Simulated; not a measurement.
**Debugging a calculation of Hf3Si2**

Someone meant to compute Hf3Si2 with PBE, plane waves and PAW and wrote this input.

```yaml
crystal:
  lattice:
    - [6.98985191, 0.0, 0.0]
    - [0.0, 6.98985191, 0.0]
    - [0.0, 0.0, 3.66328402]
  atoms:
    - { symbol: Hf, position: [0.67322933, 0.82677067, 0.5] }
    - { symbol: Hf, position: [0.82677067, 0.32677067, 0.5] }
    - { symbol: Hf, position: [0.32677067, 0.17322933, 0.5] }
    - { symbol: Hf, position: [0.17322933, 0.67322933, 0.5] }
    - { symbol: Hf, position: [0.5, 0.5, 0.0] }
    - { symbol: Hf, position: [0.0, 0.0, 0.0] }
    - { symbol: Si, position: [0.62360275, 0.12360275, 0.0] }
    - { symbol: Si, position: [0.87639725, 0.62360275, 0.0] }
    - { symbol: Si, position: [0.12360275, 0.37639725, 0.0] }
    - { symbol: Si, position: [0.37639725, 0.87639725, 0.0] }
basis:
  ecutwfc: 420
kpoints:
  mp_grid: { grid: [6, 6, 10] }
hamiltonian:
  xc: pbe
scf:
  occupations: { method: gaussian, width: 0.1 }
  n_extra_bands: 0
output:
  forces: true
  stress: true
  eigenvalues: true
```

Command:

```bash
dft run input.yaml --threads 2 --pin off --max-ram 5120MiB --backend cpu --events-out ev --progress --plain --runs-dir out
```

Output, shortened:

```text
Error: inconsistent input (scf.n_extra_bands, scf.occupations.method): n_bands = 86 leaves no empty band above the 86 bands per channel that the deck's 172 electrons occupy, and the occupations search for the Fermi level (a smearing at a finite width, or tetrahedra): a level found among occupied bands alone can fill a metal as an insulator …
```

Task: Why did this happen?

Result: The fault is no empty bands beside a smearing. A smearing spreads electrons over states above the Fermi level, and these must be among the bands solved. The cure is more bands.

Fix:

```diff
 scf:
-  n_extra_bands: 0
```

Result of the mended run: a pressure of 1.99 GPa, a largest force of 0.053 eV/Å, no gap.

The mended run took 97 s on 2 threads of Intel(R) Xeon(R) Processor @ 2.50GHz (Skylake/Cascade Lake) (shared host), peak memory 1.1 GiB.